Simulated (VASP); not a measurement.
Crystal: GdCu.

```
Gd Cu
1.0
     3.50200    0.00000    0.00000
     0.00000    3.50200    0.00000
     0.00000    0.00000    3.50200
Gd Cu
1 1
Direct
  0.50000 0.50000 0.50000
  0.00000 0.00000 0.00000
```

* Program: VASP 6.6.1
* Task: single point
* Functional: PBE
* Potentials or basis: VASP PAW PBE potentials, release 64 (Gd, Cu)
* Cutoff: 520 eV
* k mesh: 8 × 8 × 8
* Occupations: fermi-dirac, width 0.05 eV
* Spin: collinear spin, ferromagnetic start
* Starting moments: [7.0, 0.6] μB

On this cell: pressure 0.6 GPa; largest force zero by symmetry; net moment 7.15 μB per cell; site moments Gd +6.82; Cu +0.01 μB; band gap on the k mesh none (metal or under the smearing width).

The same run follows on a disturbed copy (atoms moved at random, drawn with an rms of 0.05 Å):

```
Gd Cu
1.0
     3.50200    0.00000    0.00000
     0.00000    3.50200    0.00000
     0.00000    0.00000    3.50200
Gd Cu
1 1
Direct
  0.50443 0.49849 0.49207
  0.99224 0.00243 0.00437
```

**Question.** What does the disturbed cell give?

**Answer.** The energy (extrapolated to zero smearing) moves by +2.6 meV/atom; pressure 0.6 GPa; largest force 0.164 eV/Å; net moment 7.15 μB per cell; site moments Gd +6.82; Cu +0.01 μB; band gap on the k mesh none (metal or under the smearing width).

Forces in eV/Å, atoms in the order of the input:
```
Gd  -0.113  0.036  0.114
Cu   0.113 -0.036 -0.114
```

Stress tensor (GPa, compression positive):
```
 0.64 -0.02 -0.06
-0.02  0.66  0.02
-0.06  0.02  0.64
```

Caveats: spin-orbit coupling is left out, which moves the levels of the heavy elements; without U or exact exchange the f levels are misplaced, which can close gaps and shift moments and volumes.

Time and hardware: of two timed runs behind this (PBE single point; inputs of 2 atoms), the shorter took 2.1 min of wall time and the longer 11 min, on one MPI rank of Intel Xeon Platinum 8488C (Sapphire Rapids). Launch command: `mpirun -np 1 vasp_std > vasp.out`. The hosts were shared with other jobs.
